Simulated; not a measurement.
**Al2Ru: stable or not**

It was relaxed at this level from a Materials Project cell.

Method: DFT PBE, scalar-relativistic, plane waves, PAW. The final run on the 6-atom cell used 420 eV, a Γ-centred 10×10×10 mesh, 0.01 eV smearing and no spin polarisation.

```xyz
6
Lattice="0.0000 4.0263 4.4177 2.3691 0.0000 4.4177 2.3691 4.0263 0.0000" Properties=species:S:1:pos:R:3 pbc="T T T"
Al    1.1845    0.6363    2.2089
Al    1.1845    3.3901    2.2089
Al    2.3691    1.3769    4.4177
Al    2.3691    6.6757    4.4177
Ru    3.5536    6.0395    6.6266
Ru    2.3691    4.0263    4.4177
```

The zero of energy is the elements' standard structures at the same level; no fitted shifts are applied.

Problem. These tests were run: energy against the elements; phonons at Γ. What do they show?

Solution.

| test | result |
| --- | --- |
| energy against the elements | −0.692 eV/atom |
| phonons at Γ | lowest optical mode 127 cm⁻¹ |

It fails none of these tests. Competing phases weren't compared here. Phonons away from Γ weren't computed.

The run for the phonons used a 10×10×10 k mesh.

Wall time of the runs, where recorded: PBE single point (6 atoms), 5.6 s; PBE cell relaxation (6 atoms), 87 s; PBE phonon run, 11 min. They ran on one thread of Intel Xeon Platinum 8259CL (Skylake/Cascade Lake). This isn't a like-for-like benchmark. The hosts were shared, so the times are rough. The program was a development build.
